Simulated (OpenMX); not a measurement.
**TiRh in OpenMX: convergence with VNA**

Input of the first run (VNA 1 3); the others differ in this setting and in those tied to it:

The input TiRh.dat:

```
System.CurrrentDirectory             ./
System.Name                          TiRh
DATA.PATH                            ./DFT_DATA13
level.of.stdout                      1
level.of.fileout                     0
Species.Number                       2
<Definition.of.Atomic.Species
  Rh  Rh7.0-s3p2d1           Rh_CA13
  Ti  Ti7.0-s2p2d1           Ti_CA13
Definition.of.Atomic.Species>

Atoms.Number                         2
Atoms.SpeciesAndCoordinates.Unit     Ang
<Atoms.SpeciesAndCoordinates
    1  Rh    0.0488588282    0.0888642523    0.0011682008   7.500  7.500
    2  Ti    1.4838610535    1.5215020392    1.5657534836   6.000  6.000
Atoms.SpeciesAndCoordinates>

Atoms.UnitVectors.Unit               Ang
<Atoms.UnitVectors
     3.1152020000    0.0000000000    0.0000000000
     0.0000000000    3.1152020000    0.0000000000
     0.0000000000    0.0000000000    3.1152020000
Atoms.UnitVectors>

scf.XcType                           LDA
scf.SpinPolarization                 off
scf.ElectronicTemperature            580.226
scf.energycutoff                     400.0
scf.maxIter                          100
scf.EigenvalueSolver                 band
scf.Kgrid                            7 7 7
scf.Mixing.Type                      rmm-diisk
scf.Init.Mixing.Weight               0.05
scf.Min.Mixing.Weight                0.001
scf.Max.Mixing.Weight                0.3
scf.Mixing.History                   25
scf.Mixing.StartPulay                8
scf.criterion                        1.0e-8
scf.stress.tensor                    on
MD.Type                              nomd
scf.BufferL.VNA                      1
scf.RadialF.VNA                      3
```

Potentials or basis: OpenMX 2013 LDA set, Rh7.0-s3p2d1, Ti7.0-s2p2d1, grid cutoff 400 Ry.

The run is started by

```bash
$ openmx TiRh.dat -nt 1 > TiRh.std
```

The cell isn't the ideal one: atoms moved at random, drawn with an rms of 0.1 Å.

The cell comes from a database or a generator and needn't be the stable form of this composition.

Hardware: 1 thread of Intel(R) Xeon(R) Platinum 8175M CPU @ 2.50GHz (Skylake/Cascade Lake), with other jobs on the host.

Problem. The values tried are 1 3, 2 4, 3 6, 4 8, 5 10, 6 12, 6 16, loosest first. From which on does the pressure stay within 0.1 GPa of the tightest run that finished?

Solution. From 6 12 on.

| VNA | energy less the tightest run, at zero smearing (meV/atom) | pressure (GPa) | largest force (eV/Å) | SCF cycles | CPU time (s) | peak memory (GiB) |
| --- | --- | --- | --- | --- | --- | --- |
| 1 3 | -38557.68 | -2504.50 | 22.713 | 18 | 110 | 0.46 |
| 2 4 | -23.21 | -34.23 | 0.714 | 17 | 95 | 0.46 |
| 3 6 | 11.98 | -8.21 | 0.807 | 18 | 110 | 0.48 |
| 4 8 | -22.60 | -9.62 | 0.791 | 18 | 120 | 0.5 |
| 5 10 | -21.01 | -9.75 | 0.783 | 18 | 140 | 0.51 |
| 6 12 | 2.94 | -9.04 | 0.719 | 18 | 170 | 0.55 |
| 6 16 | 0.00 | -9.03 | 0.719 | 18 | 200 | 0.61 |

Against the tightest run, the largest force stays within 0.005 eV/Å from 6 12 on. Not settled before the last step: the energy (to 1 meV/atom). The tightest run that finished is the yardstick and may itself not be fully converged.

Caveat, for the tightest run too: the transition metal has a single d function, too few for pressures, volumes and moments; the basis of atomic orbitals isn't converged, which shifts pressures, moduli and gaps.
